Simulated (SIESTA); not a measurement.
# AlP under changes of volume

One of the cells (20.246 Å³/atom); the others are scaled copies at fixed shape and fractional positions:

```
P Al
1.0
     0.00000    2.72550    2.72550
     2.72550    0.00000    2.72550
     2.72550    2.72550    0.00000
P Al
1 1
Direct
  0.75000 0.75000 0.75000
  0.00000 0.00000 0.00000
```

* Program: SIESTA 5.4.2
* Functional: LDA
* Potentials or basis: PseudoDojo 0.4 standard (LDA files)
* Basis: DZP (energy shift 0.003 Ry)
* Grid cutoff: 500 Ry
* Energy shift: 0.003 Ry
* k mesh: 8 × 8 × 8
* Occupations: fermi-dirac, width 0.05 eV
* Spin: no spin polarisation

| volume (Å³/atom) | energy over the lowest point (meV/atom) | pressure (GPa) | gap on the mesh (eV) |
| --- | --- | --- | --- |
| 19.031 | ? | ? | ? |
| 19.436 | 9.16 | 3.8 | 1.36 |
| 19.841 | 2.11 | 1.8 | 1.40 |
| 20.246 | 0.00 | -0.1 | 1.44 |
| 20.651 | 2.39 | -1.8 | 1.47 |
| 21.056 | 8.86 | -3.3 | 1.50 |
| 21.461 | 19.02 | -4.7 | 1.53 |

Problem. What does the run at 19.031 Å³/atom give?

Solution. Energy over the lowest point 21.64 meV/atom; pressure 6.1 GPa; gap on the mesh 1.32 eV.

Worked out: A Birch-Murnaghan fit of order 3 (a polynomial in V^(-2/3)) to the other rows has its minimum at 20.23 Å³/atom with B0 = V·E''(V) = 89 GPa and B' = 3.9. It gives 21.68 meV/atom at 19.031 Å³/atom, against the run's 21.64, and -dE/dV = 6.1 GPa, against 6.1. A straight line through the other rows of the gap, of slope 1.7 eV per unit of ln V, extrapolates to 1.33 eV, against the run's 1.32.

Energies are extrapolated to zero smearing.

Caveats: the basis of atomic orbitals isn't converged, which shifts pressures, moduli and gaps.

A mesh can miss the band edges.

Cost: 7 timed runs behind this (LDA single point; inputs of 2 atoms) took 31 to 37 s of wall time each (median 33 s), on one thread of Intel Xeon Platinum 8488C (Sapphire Rapids). Launch command of the longest: `siesta < AlP.fdf > AlP.out 2>&1`. The hosts were shared with other jobs, which can slow a run.
